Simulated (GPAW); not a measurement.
# HgSe (F-43m) in GPAW: settings compared, part 2 of 2

GPAW 26.7.0. The steps go on from the part before.

### 3 Equation of state, AM05+D4

The input, run.py:

```python
from ase.calculators.mixing import SumCalculator
from ase.eos import EquationOfState
from ase.io import Trajectory, read
from ase.units import GPa
from dftd4.ase import DFTD4
from gpaw import GPAW, PW, setup_paths

setup_paths.insert(0, '.')

atoms = read('HgSe.cif')

traj = Trajectory('eos.traj', 'w')
volumes, energies = [], []
for x in [0.94, 0.96, 0.98, 1.0, 1.02, 1.04, 1.06]:
    a = atoms.copy()
    a.set_cell(atoms.cell * x**(1 / 3), scale_atoms=True)
    calc = GPAW(mode=PW(600),
                xc='AM05',
                kpts={'size': (6, 6, 6), 'gamma': True},
                occupations={'name': 'fermi-dirac', 'width': 0.05},
                nbands=18,
                convergence={'density': 1e-05, 'energy': 1e-05},
                maxiter=150,
                txt=f'eos-{x:.2f}.txt')
    a.calc = SumCalculator([calc, DFTD4(method='am05')])
    energies.append(a.get_potential_energy())
    volumes.append(a.get_volume())
    p = -a.get_stress()[:3].mean() / GPa
    calc.write(f'eos-{x:.2f}.gpw')
    traj.write(a)
    print(f'{x:.2f} {volumes[-1]:10.4f} A^3 {energies[-1]:14.6f} eV {p:9.3f} GPa', flush=True)

v0, e0, B = EquationOfState(volumes, energies, eos='birchmurnaghan').fit()
print(f'V0 = {v0:.4f} A^3, E0 = {e0:.6f} eV, B0 = {B / GPa:.2f} GPa')
```

The input, HgSe.cif:

```cif
data_HgSe
_cell_length_a 4.29779502
_cell_length_b 4.29779502
_cell_length_c 4.29779502
_cell_angle_alpha 60.00000000
_cell_angle_beta 60.00000000
_cell_angle_gamma 60.00000000
_space_group_name_H-M_alt 'P1'
_space_group_name_Hall 'P 1'
_space_group_IT_number 1
loop_
_space_group_symop_operation_xyz
'x,y,z'
loop_
_atom_site_label
_atom_site_type_symbol
_atom_site_symmetry_multiplicity
_atom_site_Wyckoff_symbol
_atom_site_fract_x
_atom_site_fract_y
_atom_site_fract_z
_atom_site_occupancy
Hg1 Hg 1 a 0.0000000000 0.0000000000 0.0000000000 1
Se1 Se 1 a 0.7500000000 0.7500000000 0.7500000000 1
```

Potentials or basis: PAW data sets generated in the run's folder for this functional, pw.

Launch:

```console
$ gpaw-setup -f AM05 Hg Se
$ OMP_NUM_THREADS=1 python run.py
```

What it wrote:

```text
__  _  _
 | _ |_)|_||  |
 |__||  | ||/\| - 26.7.0

Input parameters:
  mode=PW(ecut=600.0),
  convergence={'density': 1e-05, 'energy': 1e-05},
  kpts=MonkhorstPack(size=(6, 6, 6), gamma=True),
  maxiter=150,
  nbands=18,
  occupations=Occupations(name='fermi-dirac', width=0.05),
  xc=XC(name='AM05')

Diagonalizing LCAO Hamiltonian
Converting LCAO to pw mode

                         Se

       Hg

Atoms  # Å, Bohr magnetons
|   | symbol |        x |        y |        z |    initial magnetic moments |
|---|--------|----------|----------|----------|-----------------------------|
| 0 |     Hg | 0.000000 | 0.000000 | 0.000000 | ( 0.0000,  0.0000,  0.0000) |
| 1 |     Se | 6.315090 | 3.646019 | 2.578125 | ( 0.0000,  0.0000,  0.0000) |

Unit cell  # Å
| periodic |        x |        y |        z |  lengths |    angles |
|----------|----------|----------|----------|----------|-----------|
|      yes | 4.210060 | 0.000000 | 0.000000 | 4.210060 | 60.000000 |
|      yes | 2.105030 | 3.646019 | 0.000000 | 4.210060 | 60.000000 |
|      yes | 2.105030 | 1.215340 | 3.437500 | 4.210060 | 60.000000 |

Number of symmetries: 24
Symmetry operations  # r_c * U_cc + t_c -> r_c
|    | kind |            matrix            |
|----|------|------------------------------|
|  0 |  E   |  1, 0, 0,  0, 1, 0,  0, 0, 1 |
|  1 |  σ   |  1, 0, 0,  0, 0, 1,  0, 1, 0 |
|  2 |  σ   |  1, 0,-1,  0, 1,-1,  0, 0,-1 |
|  3 |  C3  |  1, 0,-1,  0, 0,-1,  0, 1,-1 |
|  4 |  C3  |  1,-1, 0,  0,-1, 1,  0,-1, 0 |
[... 141 lines left out ...]

xc functional:
  name: AM05 with 2 nearest neighbor stencil

convergence criteria:
- Maximum integral of absolute [dens]ity change: 1e-05 electrons / valence electron
- Maximum [total energy] change in last 3 cyles: 1e-05 eV / valence electron
- Maximum integral of absolute [eigenst]ate change: 4e-08 eV^2 / valence electron
maximum number of iterations: 150

SCF iterations
|iter     | |      energy | eigst |  dens |
|---------|-|-------------|-------|-------|
|iter:   1| |   -5.187535 | -0.10 |       |
|iter:   2| |   -5.127505 | -2.20 | -1.37 |
|iter:   3| |   -4.958769 | -1.80 | -1.42 |
|iter:   4| |   -4.970013 | -2.66 | -1.90 |
|iter:   5| |   -4.974954 | -3.14 | -2.28 |
|iter:   6| |   -4.975306 | -4.49 | -3.23 |
|iter:   7| |   -4.975376 | -4.95 | -3.72 |
|iter:   8| |   -4.975377c| -6.57 | -4.32 |
|iter:   9| |   -4.975377c| -7.35 | -4.98 |
|iter:  10| |   -4.975377c| -7.72c| -5.55c|

Converged in 10 steps
Energy contributions relative to reference atoms: (reference = -598898.464055)

Energy contributions:
  Kinetic:          36.937171
  Coulomb:         -30.538556
  Zero:             -2.204627
  External:          0.000000
  Xc:               -9.168894
  Entropy:          -0.000942
  Spinorbit:         0.000000
  ----------------------------
  Free energy:      -4.975848
  Extrapolated:     -4.975377

dipole moment: (-24.080789, -13.903050, -9.830941)  # |e|*Ang

Fermi level: 5.224
Eigenvalues  # (at kpt = [0.000, 0.000, 0.000])
| band index |      eig [eV] | occ [0-2] |
|------------|---------------|-----------|
|          0 |       -58.148 |     2.000 |
|        ... |               |           |
|          5 |        -2.505 |     2.000 |
|          6 |        -2.505 |     2.000 |
|          7 |        -1.678 |     2.000 |
|          8 |        -1.678 |     2.000 |
|          9 |         4.414 |     2.000 |
|         10 |         5.188 |     1.345 |
|         11 |         5.188 |     1.345 |
|         12 |         5.188 |     1.345 |
|         13 |        10.576 |     0.000 |
|         14 |        10.576 |     0.000 |
|         15 |        10.576 |     0.000 |
|         16 |        13.975 |     0.000 |
|         17 |        16.632 |     0.000 |

No gap
No difference between direct/indirect transitions

Stress tensor  # eV/Ang^3
|         x |         y |         z |
|-----------|-----------|-----------|
| -0.042254 |  0.000000 |  0.000000 |
|  0.000000 | -0.042254 |  0.000000 |
|  0.000000 |  0.000000 | -0.042254 |

# Writing to eos-0.94.gpw (mode='')
```

eos-0.96.txt:

```text
SCF iterations
|iter     | |      energy | eigst |  dens |
|---------|-|-------------|-------|-------|
|iter:   1| |   -5.225891 | -0.13 |       |
|iter:   2| |   -5.166182 | -2.21 | -1.37 |
|iter:   3| |   -5.000573 | -1.81 | -1.42 |
|iter:   4| |   -5.011999 | -2.65 | -1.90 |
|iter:   5| |   -5.016795 | -3.15 | -2.28 |
[... 38 lines left out ...]
|         14 |        10.333 |     0.000 |
|         15 |        10.333 |     0.000 |
|         16 |        13.659 |     0.000 |
|         17 |        16.318 |     0.000 |

No gap
No difference between direct/indirect transitions

Stress tensor  # eV/Ang^3
|         x |         y |         z |
|-----------|-----------|-----------|
| -0.032197 |  0.000000 |  0.000000 |
|  0.000000 | -0.032197 |  0.000000 |
|  0.000000 |  0.000000 | -0.032197 |

# Writing to eos-0.96.gpw (mode='')
```

Results:

```yaml
Equilibrium_volume: 28.77 Å³/atom
Bulk_modulus: 51 GPa
Pressure_derivative_of_the_bulk_modulus: 5.1
```

Energy against volume, from the lowest point:
```tsv
volume (Å³/atom)	energy (meV/atom)
26.383	37.83
26.944	21.14
27.505	9.71
28.067	2.81
28.628	0.00
29.189	0.82
29.751	4.88
```

The run has no spin-orbit coupling, so splittings on Hg are missing.

### 4 Equation of state, revPBE+D3(BJ)

Changes to run.py since step 3:

```diff
@@ -4,6 +4,4 @@
 from ase.units import GPa
-from dftd4.ase import DFTD4
-from gpaw import GPAW, PW, setup_paths
-
-setup_paths.insert(0, '.')
+from dftd3.ase import DFTD3
+from gpaw import GPAW, PW
 
@@ -17,3 +15,3 @@
     calc = GPAW(mode=PW(600),
-                xc='AM05',
+                xc='revPBE',
                 kpts={'size': (6, 6, 6), 'gamma': True},
@@ -24,3 +22,3 @@
                 txt=f'eos-{x:.2f}.txt')
-    a.calc = SumCalculator([calc, DFTD4(method='am05')])
+    a.calc = SumCalculator([calc, DFTD3(method='revpbe', damping='d3bj')])
     energies.append(a.get_potential_energy())
```

HgSe.cif is that of step 3.

Potentials or basis: the program's PAW data sets (release 1.2.1) made for this functional, pw.

Launch:

```console
$ OMP_NUM_THREADS=1 python run.py
```

Results (log left out):

```yaml
Equilibrium_volume: 29.29 Å³/atom
Bulk_modulus: 49 GPa
Pressure_derivative_of_the_bulk_modulus: 5.1
```

Energy against volume, from the lowest point:
```csv
volume (Å³/atom),energy (meV/atom)
26.383,54.61
26.944,34.06
27.505,18.92
28.067,8.52
28.628,2.38
29.189,0.00
29.751,1.01
```

The run has no spin-orbit coupling, so splittings on Hg are missing.

### 5 Band structure, C09-vdW, spin-orbit coupling, no magnetisation

The input, run.py:

```python
import numpy as np
from ase.dft.bandgap import bandgap
from ase.io import write
from ase.spacegroup import crystal
from gpaw import GPAW, PW
from gpaw.spinorbit import soc_eigenstates

# Hg 4a
# Se 4c
atoms = crystal(['Hg', 'Se'],
                basis=[[0.0, 0.0, 0.0],
                       [0.25, 0.25, 0.25]],
                spacegroup=216, setting=1,  # F-43m
                cellpar=[6.078, 6.078, 6.078, 90.0, 90.0, 90.0],
                primitive_cell=True)

calc = GPAW(mode=PW(600),
            xc={'name': 'C09-vdW', 'backend': 'libvdwxc'},
            kpts={'size': (6, 6, 6), 'gamma': True},
            occupations={'name': 'fermi-dirac', 'width': 0.05},
            nbands=18,
            convergence={'density': 1e-05, 'energy': 1e-05},
            maxiter=150,
            txt='gpaw.txt')
atoms.calc = calc
energy = atoms.get_potential_energy()
forces = atoms.get_forces()
calc.write('gs.gpw')
write('result.traj', atoms)
print(f'Energy: {energy:.6f} eV')
print('Forces (eV/A):')
print(forces.round(4))
print('Fermi level:', round(calc.get_fermi_level(), 4), 'eV')
print(f'Gap: {bandgap(calc)[0]:.4f} eV, direct: {bandgap(calc, direct=True)[0]:.4f} eV')

path = atoms.cell.bandpath('GXWKGLUWLK,UX', npoints=100, eps=1e-4)
bs_calc = calc.fixed_density(kpts=path, symmetry='off', nbands=30,
                             convergence={'bands': 'CBM+6.0', 'eigenstates': 1e-6}, txt='bands.txt')
bs = bs_calc.band_structure()
bs.write('bs.json')
print(f'Gap on the path: {bandgap(bs_calc)[0]:.4f} eV')

soc = soc_eigenstates(bs_calc, theta=0, phi=0)
np.savetxt('soc_bands.dat', soc.eigenvalues(), fmt='%.4f')
mesh = soc_eigenstates('gs.gpw', theta=0, phi=0)
np.savetxt('soc_mesh.dat', mesh.eigenvalues(), fmt='%.4f')
print('Fermi level with spin-orbit coupling:', round(mesh.fermi_level, 4), 'eV')
```

Potentials or basis: GPAW PAW data sets (gpaw-data 1.2.1), pw.

Launch:

```console
$ OMP_NUM_THREADS=1 python run.py
```

The run converged. Its results:

```
Free energy             : 142.5018 eV
Band gap along the path : none (metal or under the smearing width)
```

Levels at the corners of the path, in eV from the Fermi level:
```
point  band 21  band 22  band 23  band 24  band 25  band 26  band 27  band 28
    Γ    -0.25    -0.25    -0.01    -0.01    -0.01    -0.01     4.39     4.39
    X    -2.45    -2.45    -2.39    -2.39     2.71     2.71     2.77     2.77
    W    -3.05    -2.71    -2.61    -2.46     3.51     3.71     4.84     4.94
    K    -3.14    -2.91    -2.03    -1.94     2.81     2.88     4.30     4.32
    Γ    -0.25    -0.25    -0.01    -0.01    -0.01    -0.01     4.39     4.39
    L    -1.18    -1.18    -0.96    -0.96     1.03     1.03     5.77     5.77
    U    -3.14    -2.91    -2.03    -1.94     2.81     2.88     4.30     4.32
    W    -3.05    -2.71    -2.61    -2.46     3.51     3.71     4.84     4.94
    L    -1.18    -1.18    -0.96    -0.96     1.03     1.03     5.77     5.77
    K    -3.14    -2.91    -2.03    -1.94     2.81     2.88     4.30     4.32
    U    -3.14    -2.91    -2.03    -1.94     2.81     2.88     4.30     4.32
    X    -2.45    -2.45    -2.39    -2.39     2.71     2.71     2.77     2.77
```

Caveat: spin-orbit coupling was added after a scalar SCF, so levels and gaps hold it while energy, forces, pressure and moments don't; this program's spin-orbit splittings come out too wide for heavy elements; the PAW data sets were made with another functional, which shifts forces and pressure a little.

### 6 Equation of state, PW91

The input, run.py:

```python
from ase.eos import EquationOfState
from ase.io import Trajectory, read
from ase.units import GPa
from gpaw import GPAW, PW, setup_paths

setup_paths.insert(0, '.')

atoms = read('POSCAR')

traj = Trajectory('eos.traj', 'w')
volumes, energies = [], []
for x in [0.94, 0.96, 0.98, 1.0, 1.02, 1.04, 1.06]:
    a = atoms.copy()
    a.set_cell(atoms.cell * x**(1 / 3), scale_atoms=True)
    calc = GPAW(mode=PW(600),
                xc='GGA_X_PW91+GGA_C_PW91',
                kpts={'size': (6, 6, 6), 'gamma': True},
                occupations={'name': 'fermi-dirac', 'width': 0.05},
                nbands=18,
                convergence={'density': 1e-05, 'energy': 1e-05},
                maxiter=150,
                txt=f'eos-{x:.2f}.txt')
    a.calc = calc
    energies.append(a.get_potential_energy(force_consistent=True))
    volumes.append(a.get_volume())
    p = -a.get_stress()[:3].mean() / GPa
    calc.write(f'eos-{x:.2f}.gpw')
    traj.write(a)
    print(f'{x:.2f} {volumes[-1]:10.4f} A^3 {energies[-1]:14.6f} eV {p:9.3f} GPa', flush=True)

v0, e0, B = EquationOfState(volumes, energies, eos='birchmurnaghan').fit()
print(f'V0 = {v0:.4f} A^3, E0 = {e0:.6f} eV, B0 = {B / GPa:.2f} GPa')
```

The input, POSCAR:

```
HgSe
1.0
    0.0000000000      3.0390000000      3.0390000000
    3.0390000000      0.0000000000      3.0390000000
    3.0390000000      3.0390000000      0.0000000000
Hg Se
1 1
Direct
    0.0000000000      0.0000000000      0.0000000000
    0.7500000000      0.7500000000      0.7500000000
```

Potentials or basis: PAW data sets generated in the run's folder for this functional, pw.

Launch:

```console
$ gpaw-setup -f GGA_X_PW91+GGA_C_PW91 Hg Se
$ OMP_NUM_THREADS=1 python run.py
```

It converged, with:

* Equilibrium volume: 30.77 Å³/atom (rough: see the caveat)
* Bulk modulus: 43 GPa (rough)

Energy against volume, from the lowest point:
| volume (Å³/atom) | energy (meV/atom) |
| --- | --- |
| 26.383 | 109.59 |
| 26.944 | 78.59 |
| 27.505 | 53.44 |
| 28.067 | 33.53 |
| 28.628 | 18.32 |
| 29.189 | 7.28 |
| 29.751 | 0.00 |

Caveat: the minimum lies near or beyond the end of the volumes run.

### 7 The runs side by side

```csv
task,level,potentials or basis,spin,band path,band points,spin axis theta (degrees),spin axis phi (degrees),soc after scf,V0 of scaled cells (Å³/atom),B0 (GPa)
band structure,LDA,"PAW data sets generated in the run's folder for this functional, pw",off,"GXWKGLUWLK,UX",60,-,-,-,-,-
equation of state,AM05+D4,"PAW data sets generated in the run's folder for this functional, pw",off,-,-,-,-,-,28.77,51
equation of state,revPBE+D3(BJ),"the program's PAW data sets (release 1.2.1) made for this functional, pw",off,-,-,-,-,-,29.29,49
band structure,C09-vdW,"GPAW PAW data sets (gpaw-data 1.2.1), pw","SOC, no magnetisation","GXWKGLUWLK,UX",100,0,0,second variation,-,-
equation of state,PW91,"PAW data sets generated in the run's folder for this functional, pw",off,-,-,-,-,-,-,-
```

Alike in all rows: cell as given; k mesh 6 × 6 × 6; cutoff (eV) 600; smearing fermi-dirac 0.05 eV.

Caveats: spin-orbit coupling is left out, which moves the levels of the heavy elements (some runs); spin-orbit coupling was added after a scalar SCF, so levels and gaps hold it while energy, forces, pressure and moments don't (some runs); this program's spin-orbit splittings come out too wide for heavy elements (some runs); the PAW data sets were made with another functional, which shifts forces and pressure a little (some runs); the minimum lies near or beyond the end of the volumes run (some runs).

Total energies depend on the potentials used, so only differences within one code and one set of settings carry meaning.

### 8 Comparison with measurements

Step 3. Measured bulk modulus of HgSe: 51.6 GPa (quoted in “The pseudo-binary mercury chalcogenide alloy HgSe0.7S0.3 at high pressure: a mechanism of the zinc blende/cinnabar reconstructive phase transition”, 2002, arxiv:cond-mat/0209548). This calculation gives 51 GPa (-0.4 %). The fit is for a static lattice scaled at fixed shape and fixed fractional positions.

Step 4. A measured bulk modulus of HgSe is 51.6 GPa (quoted in “The pseudo-binary mercury chalcogenide alloy HgSe0.7S0.3 at high pressure: a mechanism of the zinc blende/cinnabar reconstructive phase transition”, 2002, arxiv:cond-mat/0209548); the calculated 49 GPa misses it by -5.1 %. The fit is for a static lattice scaled at fixed shape and fixed fractional positions.
